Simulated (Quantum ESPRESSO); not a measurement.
# Cu3N (Pm-3m) in Quantum ESPRESSO: reference runs

Reference runs on Cu3N: the cell as given.

Everything below comes from runs of Quantum ESPRESSO 7.5. Logs are shortened: lines on timing, memory, paths and dates and some standing lists are left out, and cuts for length are marked.

## 1. Starting point

The structure is cubic, space group Pm-3m (No. 221). Conventional cell: a = 3.807 Å, b = 3.807 Å, c = 3.807 Å, α = 90.00°, β = 90.00°, γ = 90.00°. Cu (site symmetry 4/mmm) is surrounded by 2 N at 1.90 Å. N (site symmetry m-3m) is surrounded by 6 Cu at 1.90 Å.

## 2. Single point, PBEsol

pw.in

```
&CONTROL
  calculation = 'scf'
  prefix = 'pwscf'
  outdir = './tmp'
  pseudo_dir = './pseudo'
  tprnfor = .true.
  tstress = .true.
  disk_io = 'low'
/
&SYSTEM
  ibrav = 0
  nat = 4
  ntyp = 2
  ecutwfc = 56
  ecutrho = 448
  nbnd = 42
  occupations = 'smearing'
  smearing = 'fd'
  degauss = 0.00367493
/
&ELECTRONS
  conv_thr = 8d-10
  electron_maxstep = 120
  mixing_beta = 0.5
/
ATOMIC_SPECIES
Cu    63.5460 cu_pbesol_v1.2.uspp.F.UPF
N     14.0070 n_pbesol_v1.2.uspp.F.UPF
CELL_PARAMETERS angstrom
   3.8070000000    0.0000000000    0.0000000000
   0.0000000000    3.8070000000    0.0000000000
   0.0000000000    0.0000000000    3.8070000000
ATOMIC_POSITIONS crystal
Cu     0.0000000000    0.0000000000    0.5000000000
Cu     0.0000000000    0.5000000000    0.0000000000
Cu     0.5000000000    0.0000000000    0.0000000000
N      0.0000000000    0.0000000000    0.0000000000
K_POINTS automatic
7 7 7 0 0 0
```

pp_density.in

```
&INPUTPP
  prefix = 'pwscf'
  outdir = './tmp'
  filplot = 'density.dat'
  plot_num = 0
/
&PLOT
  nfile = 1
  filepp(1) = 'density.dat'
  iflag = 3
  output_format = 6
  fileout = 'density.cube'
/
```

pp_potential.in

```
&INPUTPP
  prefix = 'pwscf'
  outdir = './tmp'
  filplot = 'potential.dat'
  plot_num = 11
/
&PLOT
  nfile = 1
  filepp(1) = 'potential.dat'
  iflag = 3
  output_format = 6
  fileout = 'potential.cube'
/
```

Potentials or basis: GBRV 1.5 PBEsol.

Launch:

```
$ OMP_NUM_THREADS=1 mpirun -n 2 pw.x -nk 2 -in pw.in > pw.out
$ OMP_NUM_THREADS=1 mpirun -n 1 pp.x -in pp_density.in > pp_density.out
$ OMP_NUM_THREADS=1 mpirun -n 1 pp.x -in pp_potential.in > pp_potential.out
```

pw.out:

```text
This program is part of the open-source Quantum ESPRESSO suite
     for quantum simulation of materials; please cite
         "P. Giannozzi et al., J. Phys.:Condens. Matter 21 395502 (2009);
         "P. Giannozzi et al., J. Phys.:Condens. Matter 29 465901 (2017);
         "P. Giannozzi et al., J. Chem. Phys. 152 154105 (2020);
     in publications or presentations arising from this work. More details at

     Message from routine setup:
     using ibrav=0 with symmetry is DISCOURAGED, use correct ibrav instead

     K-points division:     npool     =       2
     Subspace diagonalization in iterative solution of the eigenvalue problem:
     a serial algorithm will be used

     G-vector sticks info
     --------------------
     sticks:   dense  smooth     PW     G-vecs:    dense   smooth      PW
     Sum        1861     933    277                59757    21079    3407

     Using Slab Decomposition

     bravais-lattice index     =            0
     lattice parameter (alat)  =       7.1942  a.u.
     unit-cell volume          =     372.3447 (a.u.)^3
     number of atoms/cell      =            4
     number of atomic types    =            2
     number of electrons       =        62.00
     number of Kohn-Sham states=           42
     kinetic-energy cutoff     =      56.0000  Ry
     charge density cutoff     =     448.0000  Ry
     scf convergence threshold =      8.0E-10
     mixing beta               =       0.5000
     number of iterations used =            8  plain     mixing
     Exchange-correlation= SLA  PW   PSX  PSC
                           (   1   4  10   8   0   0   0)

     celldm(1)=   7.194187  celldm(2)=   0.000000  celldm(3)=   0.000000
     celldm(4)=   0.000000  celldm(5)=   0.000000  celldm(6)=   0.000000

     crystal axes: (cart. coord. in units of alat)
               a(1) = (   1.000000   0.000000   0.000000 )
               a(2) = (   0.000000   1.000000   0.000000 )
               a(3) = (   0.000000   0.000000   1.000000 )

     reciprocal axes: (cart. coord. in units 2 pi/alat)
               b(1) = (  1.000000  0.000000  0.000000 )
               b(2) = (  0.000000  1.000000  0.000000 )
               b(3) = (  0.000000  0.000000  1.000000 )

     PseudoPot. # 1 for Cu read from file:
     cu_pbesol_v1.2.uspp.F.UPF
     Pseudo is Ultrasoft + core correction, Zval = 19.0
     Generated by new atomic code, or converted to UPF format
     Using radial grid of  867 points,  6 beta functions with:
                l(1) =   0
                l(2) =   0
                l(3) =   1
                l(4) =   1
                l(5) =   2
                l(6) =   2
     Q(r) pseudized with  8 coefficients,  rinner =    1.150   1.150   1.150
                                                       1.150   1.150

     PseudoPot. # 2 for N  read from file:
     n_pbesol_v1.2.uspp.F.UPF
     Pseudo is Ultrasoft + core correction, Zval =  5.0
     Generated by new atomic code, or converted to UPF format
     Using radial grid of  729 points,  4 beta functions with:
                l(1) =   0
                l(2) =   0
                l(3) =   1
                l(4) =   1
     Q(r) pseudized with  8 coefficients,  rinner =    0.900   0.900   0.900

     atomic species   valence    mass     pseudopotential
     Cu               19.00    63.54600     Cu( 1.00)
     N                 5.00    14.00700     N ( 1.00)

     48 Sym. Ops., with inversion, found

   Cartesian axes

     site n.     atom                  positions (alat units)
         1        Cu     tau(   1) = (   0.0000000   0.0000000   0.5000000  )
         2        Cu     tau(   2) = (   0.0000000   0.5000000   0.0000000  )
         3        Cu     tau(   3) = (   0.5000000   0.0000000   0.0000000  )
         4        N      tau(   4) = (   0.0000000   0.0000000   0.0000000  )

     number of k points=    20  Fermi-Dirac smearing, width (Ry)=  0.0037
                       cart. coord. in units 2pi/alat
        k(    1) = (   0.0000000   0.0000000   0.0000000), wk =   0.0058309
        k(    2) = (   0.0000000   0.0000000   0.1428571), wk =   0.0349854
        k(    3) = (   0.0000000   0.0000000   0.2857143), wk =   0.0349854
        k(    4) = (   0.0000000   0.0000000   0.4285714), wk =   0.0349854
        k(    5) = (   0.0000000   0.1428571   0.1428571), wk =   0.0699708
        k(    6) = (   0.0000000   0.1428571   0.2857143), wk =   0.1399417
[... 12 lines left out ...]
        k(   19) = (   0.2857143   0.4285714   0.4285714), wk =   0.1399417
        k(   20) = (   0.4285714   0.4285714   0.4285714), wk =   0.0466472

     Dense  grid:    59757 G-vectors     FFT dimensions: (  50,  50,  50)

     Smooth grid:    21079 G-vectors     FFT dimensions: (  36,  36,  36)

     Check: negative core charge=   -0.000002

     Initial potential from superposition of free atoms

     starting charge      59.0000, renormalised to      62.0000
     Starting wfcs are   43 randomized atomic wfcs

     Self-consistent Calculation

     iteration #  1     ecut=    56.00 Ry     beta= 0.50
     Davidson diagonalization with overlap
     ethr =  1.00E-02,  avg # of iterations =  6.8

     total energy              =   -1221.14662296 Ry
     estimated scf accuracy    <      17.23926107 Ry

     iteration #  2     ecut=    56.00 Ry     beta= 0.50
     Davidson diagonalization with overlap
     ethr =  1.00E-02,  avg # of iterations =  3.1

     total energy              =   -1228.97026566 Ry
     estimated scf accuracy    <      22.09147849 Ry

     iteration #  3     ecut=    56.00 Ry     beta= 0.50
     Davidson diagonalization with overlap
     ethr =  1.00E-02,  avg # of iterations =  2.0

     total energy              =   -1230.61041285 Ry
     estimated scf accuracy    <       2.34920691 Ry

     iteration #  4     ecut=    56.00 Ry     beta= 0.50
     Davidson diagonalization with overlap
     ethr =  3.79E-03,  avg # of iterations =  1.1

     total energy              =   -1230.70171194 Ry
     estimated scf accuracy    <       0.82525061 Ry

     iteration #  5     ecut=    56.00 Ry     beta= 0.50
     Davidson diagonalization with overlap
     ethr =  1.33E-03,  avg # of iterations =  1.4

     total energy              =   -1230.67239649 Ry
     estimated scf accuracy    <       0.82197978 Ry

     iteration #  6     ecut=    56.00 Ry     beta= 0.50
     Davidson diagonalization with overlap
     ethr =  1.33E-03,  avg # of iterations =  1.1

     total energy              =   -1231.09482747 Ry
     estimated scf accuracy    <       0.60132561 Ry

     iteration #  7     ecut=    56.00 Ry     beta= 0.50
     Davidson diagonalization with overlap
     ethr =  9.70E-04,  avg # of iterations =  1.9
[... 88 lines left out ...]
     iteration # 20     ecut=    56.00 Ry     beta= 0.50
     Davidson diagonalization with overlap
     ethr =  1.25E-07,  avg # of iterations =  2.0

     total energy              =   -1230.54772666 Ry
     estimated scf accuracy    <       0.00001504 Ry

     iteration # 21     ecut=    56.00 Ry     beta= 0.50
     Davidson diagonalization with overlap
     ethr =  2.43E-08,  avg # of iterations =  1.8

     total energy              =   -1230.54772923 Ry
     estimated scf accuracy    <       0.00000018 Ry

     iteration # 22     ecut=    56.00 Ry     beta= 0.50
     Davidson diagonalization with overlap
     ethr =  2.93E-10,  avg # of iterations =  2.1

     total energy              =   -1230.54772929 Ry
     estimated scf accuracy    <       0.00000008 Ry

     iteration # 23     ecut=    56.00 Ry     beta= 0.50
     Davidson diagonalization with overlap
     ethr =  1.27E-10,  avg # of iterations =  1.1

     total energy              =   -1230.54772930 Ry
     estimated scf accuracy    <          1.2E-09 Ry

     iteration # 24     ecut=    56.00 Ry     beta= 0.50
     Davidson diagonalization with overlap
     ethr =  1.94E-12,  avg # of iterations =  3.8

     End of self-consistent calculation

          k = 0.0000 0.0000 0.0000 (  2601 PWs)   bands (ev):

  -101.5950-101.5881-101.5881 -59.3371 -59.3371 -59.3371 -59.0563 -59.0563
   -59.0563 -59.0526 -59.0526 -59.0526  -6.2451   5.3357   5.7587   5.7587
     5.7587   6.7331   6.7331   6.7331   7.1789   7.1789   8.1004   8.1004
     8.3077   8.3077   8.3077   8.8271   8.8271   8.8271   8.8898  11.7091
    15.9014  15.9014  17.1899  17.1899  17.1899  22.8376  22.8376  22.8376
    23.2373  26.1399

          k = 0.0000 0.0000 0.1429 (  2633 PWs)   bands (ev):

  -101.5947-101.5884-101.5881 -59.3370 -59.3370 -59.3369 -59.0566 -59.0562
   -59.0562 -59.0529 -59.0529 -59.0526  -6.1697   4.8967   5.5579   5.5579
     5.6658   6.7541   6.9322   6.9322   7.1914   7.2654   8.1023   8.2858
     8.3090   8.3090   8.3530   8.8272   8.8383   8.8828   8.8828  11.9277
    15.0435  16.0241  17.2884  17.2884  18.2147  21.7346  22.0090  22.0090
    23.8146  26.2589

          k = 0.0000 0.0000 0.2857 (  2641 PWs)   bands (ev):

  -101.5939-101.5892-101.5881 -59.3366 -59.3366 -59.3363 -59.0574 -59.0558
   -59.0558 -59.0535 -59.0535 -59.0527  -5.9899   3.8284   5.2552   5.2552
     6.0521   6.8035   7.1844   7.2072   7.2072   7.4919   8.1046   8.2341
     8.3115   8.3115   8.4188   8.6940   8.8274   9.0412   9.0412  12.2453
    14.2130  16.4125  17.5335  17.5335  19.9224  19.9313  20.7643  20.7643
    25.0096  26.6102

          k = 0.0000 0.0000 0.4286 (  2649 PWs)   bands (ev):

  -101.5929-101.5902-101.5881 -59.3364 -59.3364 -59.3358 -59.0580 -59.0554
   -59.0554 -59.0542 -59.0542 -59.0528  -5.8339   3.1240   5.0744   5.0744
     6.5924   6.8459   7.0874   7.3435   7.3435   7.7423   8.0969   8.1692
     8.1899   8.3128   8.3128   8.5206   8.8275   9.2010   9.2010  12.2478
    13.9978  17.0898  17.7739  17.7739  18.4273  19.9583  19.9583  21.8318
    24.6150  27.1071

          k = 0.0000 0.1429 0.1429 (  2636 PWs)   bands (ev):

  -101.5944-101.5885-101.5882 -59.3404 -59.3368 -59.3331 -59.0587 -59.0561
   -59.0554 -59.0538 -59.0531 -59.0508  -6.0940   4.7875   4.9135   5.3960
     5.8495   6.8512   7.0208   7.0386   7.2383   7.3111   8.2051   8.2254
     8.2748   8.3449   8.3534   8.7571   8.7818   9.0101   9.0781  12.1618
    15.1430  15.2021  17.3913  17.4935  19.1739  20.2380  21.4738  22.7089
    24.1509  25.9583
[... 102 lines left out ...]
  -101.5922-101.5895-101.5895 -59.3598 -59.3239 -59.3239 -59.0664 -59.0650
   -59.0650 -59.0454 -59.0454 -59.0441  -5.4692   3.5644   3.5644   3.6233
     6.9855   7.3686   7.4034   7.4034   7.7952   7.7952   7.9461   7.9461
     8.0833   8.2468   8.4318   8.4318   8.8198   9.8997   9.8997  13.2238
    14.0240  14.0240  15.7389  17.9191  17.9191  20.4071  23.6694  23.6694
    24.8152  26.3043

          k = 0.2857 0.2857 0.4286 (  2626 PWs)   bands (ev):

  -101.5915-101.5902-101.5895 -59.3637 -59.3238 -59.3198 -59.0686 -59.0676
   -59.0654 -59.0450 -59.0431 -59.0421  -5.3076   2.9632   3.4860   3.5433
     7.2026   7.3831   7.4612   7.5675   7.7387   7.8308   7.9295   8.0083
     8.0692   8.3622   8.4783   8.7285   8.7642   9.6340  10.2989  12.9492
    13.1320  13.9286  16.3050  17.6502  18.2052  19.5546  24.0292  24.5008
    25.7032  26.0416

          k = 0.2857 0.4286 0.4286 (  2625 PWs)   bands (ev):

  -101.5909-101.5903-101.5900 -59.3681 -59.3219 -59.3171 -59.0713 -59.0681
   -59.0680 -59.0426 -59.0425 -59.0395  -5.1437   2.9094   2.9178   3.4419
     7.1622   7.5197   7.5405   7.6170   7.6757   7.8231   7.8318   8.2426
     8.2473   8.3907   8.5098   8.7255   9.3136   9.8464  10.3949  11.7021
    13.3053  13.3681  16.5155  18.0353  18.5103  18.5668  23.1736  26.1066
    26.6880  27.3341

          k = 0.4286 0.4286 0.4286 (  2614 PWs)   bands (ev):

  -101.5906-101.5903-101.5903 -59.3729 -59.3171 -59.3171 -59.0714 -59.0712
   -59.0712 -59.0395 -59.0395 -59.0393  -4.9768   2.8533   2.8533   2.8704
     7.0589   7.6000   7.6236   7.6236   7.6822   7.6822   7.7125   8.4640
     8.4640   8.6508   8.6508   8.7987   9.8128  10.4079  10.4079  11.9373
    11.9373  12.1211  17.1554  17.9844  18.5134  18.5134  22.0825  27.3133
    27.3133  29.3593

     the Fermi energy is    10.8963 ev

!    total energy              =   -1230.54772930 Ry
     estimated scf accuracy    <          1.6E-10 Ry
     smearing contrib. (-TS)   =      -0.00000098 Ry
     internal energy E=F+TS    =   -1230.54772832 Ry

     The total energy is F=E-TS. E is the sum of the following terms:
     one-electron contribution =   -1032.63403239 Ry
     hartree contribution      =     542.50020387 Ry
     xc contribution           =    -120.44830294 Ry
     ewald contribution        =    -619.96559687 Ry

     convergence has been achieved in  24 iterations

     Forces acting on atoms (cartesian axes, Ry/au):

     atom    1 type  1   force =     0.00000000    0.00000000    0.00000000
     atom    2 type  1   force =     0.00000000    0.00000000    0.00000000
     atom    3 type  1   force =     0.00000000    0.00000000    0.00000000
     atom    4 type  2   force =     0.00000000    0.00000000    0.00000000

     Total force =     0.000000     Total SCF correction =     0.000000

     Computing stress (Cartesian axis) and pressure

          total   stress  (Ry/bohr**3)                   (kbar)     P=      -40.26
  -0.00027367   0.00000000   0.00000000          -40.26        0.00        0.00
   0.00000000  -0.00027367   0.00000000            0.00      -40.26        0.00
   0.00000000   0.00000000  -0.00027367            0.00        0.00      -40.26

=------------------------------------------------------------------------------=
   JOB DONE.
=------------------------------------------------------------------------------=
```

Run time: 37 s. Hardware: 2 MPI ranks of Intel Xeon Platinum 8488C (Sapphire Rapids), shared host; peak memory 0.38 GiB.

Results:

* Free energy: -16742.4548 eV
* Pressure: -4.0 GPa
* Band gap on the k mesh: 0.93 eV, indirect (least direct gap 1.31 eV)

Caveat: an odd mesh through Γ misses points on the zone boundary, where band edges often lie.
